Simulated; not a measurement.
# Ge (Cmcm): settings compared, part 2 of 2

The steps go on from the part before.

### Step 3. Relaxation of cell and atoms, PBEsol+D4

input.yaml

```yaml
crystal:
  lattice:
    - [1.488052925, -2.59468961, 0.0]
    - [1.488052925, 2.59468961, 0.0]
    - [0.0, 0.0, 4.72759579]
  atoms:
    - { symbol: Ge, position: [0.33344663, 0.66655337, 0.25] }
    - { symbol: Ge, position: [0.66655337, 0.33344663, 0.75] }
hamiltonian:
  xc: pbesol
  pseudopotentials: { kind: paw }
  dispersion: d4
kpoints:
  mp_grid: { grid: [10, 10, 6] }
scf:
  occupations: { method: fermi_dirac, width: 0.05 }
output:
  forces: true
  stress: true
  eigenvalues: true
relax:
  f_tol: 0.01
  max_steps: 40
  cell: { stress_tol: 0.05 }
```

Potentials or basis: built-in PAW.

Started as:

```sh
$ dft run input.yaml --threads 2 --pin off --max-ram 5632MiB --backend cpu --events-out ev --progress --plain --runs-dir out
```

Run time: 21 s. Hardware: 2 threads of Intel Xeon Platinum 8488C (Sapphire Rapids), shared host; peak memory 0.44 GiB.

It converged, with:

- Free energy: -8507.0799 eV
- Relaxed volume: 17.93 Å³/atom
- Relaxed cell: a = 2.827 Å, b = 2.827 Å, c = 5.180 Å, α = 90.00°, β = 90.00°, γ = 120.00°
- Space group after relaxing (to 0.05 Å): P6/mmm (No. 191)
- Energy gained by relaxing: 75.8 meV/atom
- Ionic steps: 19
- Pressure after relaxing: 0.0 GPa
- Band gap on the k mesh: none (metal or under the smearing width)

The path:
| step | energy change (eV) | largest force (eV/Å) | volume (Å³) |
| --- | --- | --- | --- |
| 1 | 0.0000 | 0.0006 | 36.51 |
| 2 | -0.0080 | 0.0068 | 35.35 |
| 3 | -0.0094 | 0.0083 | 35.75 |
| 4 | -0.0097 | 0.0103 | 35.75 |
| 5 | -0.0099 | 0.0148 | 35.71 |
| 6 | -0.0102 | 0.0125 | 35.72 |
| 7 | -0.0107 | 0.0109 | 35.71 |
| 8 | -0.0224 | 0.0829 | 35.64 |
| 9 | -0.0627 | 0.0537 | 35.58 |
| 10 | -0.1180 | 0.0258 | 35.68 |
| 11 | -0.1329 | 0.0381 | 36.15 |
| 12 | -0.1392 | 0.0075 | 36.19 |
| 13 | -0.1502 | 0.0085 | 35.97 |
| 14 | -0.1506 | 0.0026 | 35.75 |
| 15 | -0.1508 | 0.0044 | 35.80 |
| 16 | -0.1510 | 0.0011 | 35.82 |
| 17 | -0.1516 | 0.0011 | 35.82 |
| 18 | -0.1516 | 0.0003 | 35.86 |
| 19 | -0.1516 | 0.0003 | 35.86 |

Final structure:
```
Ge
1.0
     1.41365   -2.44847    0.00000
     1.41365    2.44847    0.00000
     0.00000    0.00000    5.17955
Ge
2
Direct
  0.49983 0.50017 0.25000
  0.50017 0.49983 0.75000
```

Levels at points of the mesh, in eV from the Fermi level:
| k point | band 10 | band 11 | band 12 | band 13 | band 14 | band 15 | band 16 | band 17 | band 18 |
| --- | --- | --- | --- | --- | --- | --- | --- | --- | --- |
| (0.00, 0.00, 0.00) | -24.53 | -13.64 | -9.22 | -6.30 | 7.60 | 8.37 | 8.37 | 10.78 | 11.77 |
| (0.00, 0.00, -0.50) | -24.58 | -12.28 | -12.28 | -0.43 | -0.43 | 9.67 | 9.67 | 9.67 | 9.67 |
| (0.00, -0.50, 0.00) | -24.44 | -8.45 | -5.97 | -3.58 | -2.42 | -2.17 | 3.28 | 4.04 | 7.44 |
| (0.00, -0.50, -0.50) | -24.55 | -7.11 | -7.11 | -4.67 | -4.67 | 4.12 | 4.12 | 5.33 | 5.33 |
| (-0.50, -0.50, 0.00) | -24.44 | -8.45 | -5.97 | -3.58 | -2.42 | -2.17 | 3.28 | 4.04 | 7.44 |
| (-0.50, -0.50, -0.50) | -24.55 | -7.11 | -7.11 | -4.67 | -4.67 | 4.12 | 4.12 | 5.33 | 5.33 |

Caveat: the plane-wave basis is chosen anew once the cell has moved, so the energies of steps on either side of that aren't comparable; pairwise dispersion overbinds metals, which lowers pressure and volume; the PAW data sets come from PBE, with cores solved anew for the run's functional, which leaves a small shift of forces and pressure.

### Step 4. Relaxation of cell and atoms, RPBE+D3(BJ)

input.yaml, as its differences from that of step 3:

```diff
@@ -9,5 +9,5 @@
 hamiltonian:
-  xc: pbesol
+  xc: rpbe
   pseudopotentials: { kind: paw }
-  dispersion: d4
+  dispersion: d3bj
 kpoints:
```

Started as:

```sh
$ dft run input.yaml --threads 2 --pin off --max-ram 5632MiB --backend cpu --events-out ev --progress --plain --runs-dir out
```

It took 9.5 s on 2 threads of Intel Xeon Platinum 8488C (Sapphire Rapids), shared host; peak memory 0.44 GiB.

Results (log left out):

```yaml
Free_energy: -8604.6634 eV
Relaxed_volume: 15.36 Å³/atom
Relaxed_cell: a = 2.805 Å, b = 2.805 Å, c = 4.582 Å, α = 90.00°, β = 90.00°, γ = 121.59°
Space_group_after_relaxing_to_0.05_Å: Cmcm (No. 63)
Energy_gained_by_relaxing: 162.9 meV/atom
Ionic_steps: 8
Pressure_after_relaxing: 0.0 GPa
Band_gap_on_the_k_mesh: none (metal or under the smearing width)
```

The path:
```tsv
step	energy change (eV)	largest force (eV/Å)	volume (Å³)
1	0.0000	0.0025	36.51
2	-0.3013	0.0126	31.81
3	-0.3196	0.0345	30.29
4	-0.3253	0.0389	30.78
5	-0.3260	0.0292	30.80
6	-0.3273	0.0005	30.75
7	-0.3273	0.0009	30.72
8	-0.3259	0.0009	30.72
```

Final structure:
```cif
data_structure
_symmetry_space_group_name_H-M 'P 1'
_symmetry_Int_Tables_number 1
_cell_length_a 2.8055
_cell_length_b 2.8055
_cell_length_c 4.5817
_cell_angle_alpha 90.000
_cell_angle_beta 90.000
_cell_angle_gamma 121.591
_cell_volume 30.72
loop_
_atom_site_label
_atom_site_type_symbol
_atom_site_fract_x
_atom_site_fract_y
_atom_site_fract_z
_atom_site_occupancy
Ge1 Ge 0.34820 0.65180 0.25000 1
Ge2 Ge 0.65180 0.34820 0.75000 1
```

Levels at points of the mesh, in eV from the Fermi level:
```tsv
k point	band 10	band 11	band 12	band 13	band 14	band 15	band 16	band 17	band 18
(0.00, 0.00, 0.00)	-24.72	-15.10	-8.46	-6.97	7.82	9.17	10.64	10.84	11.19
(0.00, 0.00, -0.50)	-24.76	-13.28	-13.28	1.35	1.35	9.37	9.37	10.22	10.22
(0.00, -0.50, 0.00)	-24.70	-8.93	-7.78	-2.14	-1.87	-1.43	1.40	2.91	6.55
(0.00, -0.50, -0.50)	-24.71	-7.18	-7.18	-5.88	-5.88	4.61	4.61	5.86	5.86
(-0.50, -0.50, 0.00)	-24.71	-9.06	-8.36	-2.38	-2.09	-1.18	0.34	3.79	7.72
(-0.50, -0.50, -0.50)	-24.72	-7.39	-7.39	-6.32	-6.32	5.61	5.61	5.63	5.63
```

Caveat: the volume moved by over 15 %; the plane-wave basis is chosen anew once the cell has moved, so the energies of steps on either side of that aren't comparable; pairwise dispersion overbinds metals, which lowers pressure and volume; the PAW data sets come from PBE, with cores solved anew for the run's functional, which leaves a small shift of forces and pressure.

### Step 5. Summary

| level | gap on the mesh (eV) | pressure (GPa) | relaxed volume (Å³/atom) |
| --- | --- | --- | --- |
| PBEsol+D3(BJ) | none | 0.0 | 17.68 |
| PBEsol+D4 | none | 0.0 | 17.93 |
| RPBE+D3(BJ) | none | 0.0 | 15.36 |

Alike in all rows: task relaxation of cell and atoms; potentials or basis built-in PAW; no spin polarisation; cell relaxed; k mesh 10 × 10 × 6; cutoff (eV) 420; smearing fermi-dirac 0.05 eV.

Caveats: the plane-wave basis is chosen anew once the cell has moved, so the energies of steps on either side of that aren't comparable; pairwise dispersion overbinds metals, which lowers pressure and volume; the PAW data sets come from PBE, with cores solved anew for the run's functional, which leaves a small shift of forces and pressure; the volume moved by over 15 % (some runs).

Absolute energies hang on the potentials; compare differences alone.
